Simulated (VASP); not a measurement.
LaF3 under changes of volume

One of the cells (12.817 Å³/atom); the others are scaled copies at fixed shape and fractional positions:

```xyz
4
Lattice="-1.9540 1.9540 3.3569 1.9540 -1.9540 3.3569 1.9540 1.9540 -3.3569" Properties=species:S:1:pos:R:3 pbc="T T T"
La    0.0000    0.0000    0.0000
F     1.9540    0.0000    1.6784
F     0.0000    0.0000    3.3569
F     0.0000    1.9540    1.6784
```

Measurements of this composition are mostly on another form, of space group No. 165.

| Quantity | Value |
| --- | --- |
| Program | VASP 6.6.1 |
| Functional | PBE |
| Potentials or basis | VASP PAW PBE potentials, release 64 (La, F) |
| Cutoff | 520 eV |
| k mesh | 10 × 10 × 10 |
| Occupations | fermi-dirac, width 0.05 eV |
| Spin | no spin polarisation |

```csv
volume (Å³/atom),energy over the lowest point (meV/atom),pressure (GPa),gap on the mesh (eV)
11.811,20.29,8.9,5.31
12.063,?,?,?
12.314,1.35,2.6,5.06
12.817,0.00,-2.4,4.81
13.068,4.81,-4.5,4.69
13.319,12.76,-6.4,4.57
```

**Question.** What does the run at 12.063 Å³/atom give?

**Answer.** Energy over the lowest point 8.36 meV/atom; pressure 5.6 GPa; gap on the mesh 5.18 eV.

Worked out: A Birch-Murnaghan fit of order 3 (a polynomial in V^(-2/3)) to the other rows has its minimum at 12.60 Å³/atom with B0 = V·E''(V) = 123 GPa and B' = 4.5 at fixed shape and positions, which overstates the stiffness. It gives 8.35 meV/atom at 12.063 Å³/atom, against the run's 8.36, and -dE/dV = 6.0 GPa, against 5.6. A straight line through the other rows of the gap, of slope -6.16 eV per unit of ln V (its deformation potential), gives 5.18 eV, against the run's 5.18.

Energies are extrapolated to zero smearing.

Caveats: spin-orbit coupling is left out, which moves the levels of the heavy elements.

A mesh can miss the band edges.

Timing: 6 timed runs behind this (PBE equation of state; inputs of 4 atoms) took 2.6 to 4.9 min of wall time each (median 3.5 min), on one MPI rank of Intel Xeon Platinum 8375C (Ice Lake). Launch command: `mpirun -np 1 vasp_std > vasp.out`. The hosts were shared with other jobs.
